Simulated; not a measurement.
## Relaxation of SnPt

Computed with DFT PBE, scalar-relativistic, plane waves, PAW. Settings: 420 eV cutoff, 12×12×12 k-mesh, Gaussian smearing of 0.10 eV, no spin polarisation.

What was changed in NiPt: Ni → Sn on all its sites, cell and atoms relaxed.

Spin–orbit coupling is left out, which can shift energies with elements as heavy as these.

Input:

```yaml
crystal:
  lattice:
    - [3.4345833267, 0.0, 0.0]
    - [0.0, 3.4345833267, 0.0]
    - [0.0, 0.0, 3.2735845562]
  atoms:
    - { symbol: Sn, position: [0.5, 0.5, 0.5] }
    - { symbol: Pt, position: [0.0, 0.0, 0.0] }
basis:
  ecutwfc: 420
kpoints:
  mp_grid: { grid: [12, 12, 12] }
hamiltonian:
  xc: pbe
scf:
  occupations: { method: gaussian, width: 0.1 }
output:
  forces: true
  stress: true
  eigenvalues: true
relax:
  adjacent_minimum: "off"
  f_tol: 0.01
  max_steps: 60
  cell: { stress_tol: 0.1 }
```

F is the free energy. Steps run on the plane waves of an earlier cell, but the last one, and at times one on the way, on a freshly chosen basis, so a repeated geometry can differ a little in energy.

Steps:

```json
{"step": "1", "F − F(1) (eV)": "0.0000", "largest force component (eV/Å)": "0.000", "V (Å³/atom)": "19.308", "P (GPa)": "0.00"}
{"step": "2", "F − F(1) (eV)": "-0.0003", "largest force component (eV/Å)": "0.000", "V (Å³/atom)": "19.307", "P (GPa)": "0.01"}
{"step": "3", "F − F(1) (eV)": "-0.0004", "largest force component (eV/Å)": "0.000", "V (Å³/atom)": "19.324", "P (GPa)": "-0.06"}
{"step": "4", "F − F(1) (eV)": "-0.0005", "largest force component (eV/Å)": "0.000", "V (Å³/atom)": "19.324", "P (GPa)": "-0.06"}
```

Relaxed structure:

```xyz
2
Lattice="3.4177 0.0000 0.0000 0.0000 3.4177 0.0000 0.0000 0.0000 3.3086" Properties=species:S:1:pos:R:3 pbc="T T T"
Sn    1.7089    1.7089    1.6543
Pt    0.0000    0.0000    0.0000
```

It takes space group P4/mmm (No. 123, tetragonal). The conventional cell has a = 3.418 Å, b = 3.418 Å, c = 3.309 Å, α = 90.00°, β = 90.00°, γ = 90.00°. Sn (site symmetry 4/mmm) has 8 Pt at 2.93 Å and 2 Sn at 3.31 Å as nearest neighbours. Pt (site symmetry 4/mmm) has 8 Sn at 2.93 Å and 2 Pt at 3.31 Å as nearest neighbours.

The run converged. The run took of the order of 24 core-seconds.